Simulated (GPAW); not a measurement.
The system is MgB2.

```
Mg B
1.0
     3.08500    0.00000    0.00000
    -1.54250    2.67169    0.00000
     0.00000    0.00000    3.52300
Mg B
1 2
Direct
  0.00000 0.00000 0.00000
  0.66667 0.33333 0.50000
  0.33333 0.66667 0.50000
```

- Program: GPAW 26.7.0
- Task: relaxation of cell and atoms
- Functional: r2SCAN
- Dispersion: D3(BJ)
- Potentials or basis: GPAW PAW data sets (gpaw-data 1.2.1)
- Cutoff: 800 eV
- Basis: pw
- k mesh: 7 × 7 × 5
- Occupations: fermi-dirac, width 0.05 eV
- Spin: no spin polarisation

At the start: pressure -4.5 GPa; volume 9.68 Å³/atom.

**Question.** How do energy, volume and symmetry change on relaxing?

**Answer.** Over 3 steps the energy falls by 3.7 meV/atom and the volume is 9.40 Å³/atom (-2.9 %); space group P6/mmm (No. 191, to 0.05 Å).

The path:
| step | energy change (eV) | largest force (eV/Å) | pressure (GPa) | volume (Å³) |
| --- | --- | --- | --- | --- |
| 1 | 0.0000 | 0.0000 | -4.50 | 29.04 |
| 2 | -0.0028 | 0.0000 | -3.92 | 28.92 |
| 3 | -0.0110 | 0.0000 | 0.04 | 28.21 |

Final structure:
```
Mg B
1.0
     3.05312    0.00000    0.00000
    -1.52656    2.64408    0.00000
     0.00000    0.00000    3.49439
Mg B
1 2
Direct
  0.00000 0.00000 0.00000
  0.66667 0.33333 0.50000
  0.33333 0.66667 0.50000
```

Caveat: the real-space grid changes only in steps as the cell moves; the PAW data sets were made with another functional, which shifts forces and pressure a little; pairwise dispersion overbinds metals, which lowers pressure and volume.

Timing: the r2SCAN+D3(BJ) cell relaxation behind this (3 atoms in its input) needed 2.3 min (wall time) on one thread of Intel Xeon Platinum 8259CL (Skylake/Cascade Lake). The host was shared with other jobs.
